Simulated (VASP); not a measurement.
The system is GeSe.

```
Se Ge
1.0
    10.79000    0.00000    0.00000
     0.00000    3.82000    0.00000
     0.00000    0.00000    4.38000
Se Ge
4 4
Direct
  0.14800 0.25000 0.50300
  0.64800 0.25000 0.99700
  0.35200 0.75000 0.00300
  0.85200 0.75000 0.49700
  0.87900 0.25000 0.10600
  0.37900 0.25000 0.39400
  0.62100 0.75000 0.60600
  0.12100 0.75000 0.89400
```

Program: VASP 6.6.1. Alike in all runs: no spin polarisation; cell as given; k mesh 3 × 7 × 6; cutoff (eV) 520.

Task: Order these runs on this cell by their pressure, lowest first.
A. level PBEsol; potentials or basis VASP PAW PBE potentials, release 64 (Se, Ge_d); smearing fermi-dirac 0.05 eV; further INCAR settings ALGO = Fast; EDIFF = 1e-07
B. level LDA; potentials or basis VASP PAW LDA potentials, release 64 (Se, Ge_d); smearing fermi-dirac 0.05 eV; further INCAR settings ALGO = Fast; EDIFF = 1e-07
C. level PBE; potentials or basis VASP PAW PBE potentials, release 64 (Se, Ge_d); smearing gaussian 0.011 eV; further INCAR settings ALGO = Fast; EDIFF = 1e-06

Result: B (-1.5 GPa), A (0.0 GPa), C (3.3 GPa).

Caveats: the PAW data sets were made with another functional, which shifts forces and pressure a little (some runs).

Wall-clock times with 8 atoms in the input: PBE single point, 3.3 min; PBEsol band structure, 15 min; LDA band structure, 15 min. They ran on one MPI rank of Intel Xeon Platinum 8488C (Sapphire Rapids). Launch command: `mpirun -np 1 vasp_std > vasp.out`. Each time covers all that its run computed. The hosts were shared, so the times are rough.
